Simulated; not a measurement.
Wanted: the native input for a run.

| Quantity | Value |
| --- | --- |
| Task | band structure |
| Functional | HSE06 |
| Potentials or basis | built-in PAW |
| Cutoff | 420 eV (not typed: the program's choice for these potentials) |
| k mesh | 6 × 6 × 6 |
| Occupations | fermi-dirac, width 0.05 eV |
| Spin | no spin polarisation |
| Path | [["G", "X", "W", "K", "G", "L", "U", "W", "L", "K"], ["U", "X"]] |
| Points for each segment of the path | 4 |

Crystal: SiC (Moissanite 3C).

```
Si C
1.0
     0.00000    2.17900    2.17900
     2.17900    0.00000    2.17900
     2.17900    2.17900    0.00000
Si C
1 1
Direct
  0.00000 0.00000 0.00000
  0.75000 0.75000 0.75000
```

The input as run:

input.yaml

```yaml
crystal:
  lattice:
    - [0.0, 2.179, 2.179]
    - [2.179, 0.0, 2.179]
    - [2.179, 2.179, 0.0]
  atoms:
    - { symbol: Si, position: [0.0, 0.0, 0.0] }
    - { symbol: C, position: [0.75, 0.75, 0.75] }
hamiltonian:
  xc: hse06
  pseudopotentials: { kind: paw }
kpoints:
  mp_grid: { grid: [6, 6, 6] }
  band_path:
    path:
      - [[0.0, 0.0, 0.0], [0.5, 0.0, 0.5], [0.5, 0.25, 0.75], [0.375, 0.375, 0.75], [0.0, 0.0, 0.0], [0.5, 0.5, 0.5], [0.625, 0.25, 0.625], [0.5, 0.25, 0.75], [0.5, 0.5, 0.5], [0.375, 0.375, 0.75]]
      - [[0.625, 0.25, 0.625], [0.5, 0.0, 0.5]]
    npoints: 4
scf:
  occupations: { method: fermi_dirac, width: 0.05 }
  n_extra_bands: 6
output:
  forces: true
  stress: true
  eigenvalues: true
  fatbands: false
```

Potentials or basis: built-in PAW.

The run is started by

```bash
$ dft run input.yaml --threads 2 --pin off --max-ram 5632MiB --backend cpu --events-out ev --progress --plain --runs-dir out
```

Results of the run:

```
Pressure                : -1.4 GPa
Band gap on the k mesh  : 2.23 eV, indirect (least direct gap 5.72 eV)
Band gap along the path : 2.23 eV, indirect (least direct gap 5.72 eV)
```

Caveat: the PAW data sets come from PBE, with cores solved anew for the run's functional, which leaves a small shift of forces and pressure; the thresholds are loose for stress.

Run time: 57 s on 2 threads of Arm Neoverse V1 (shared host), peak memory 0.58 GiB.
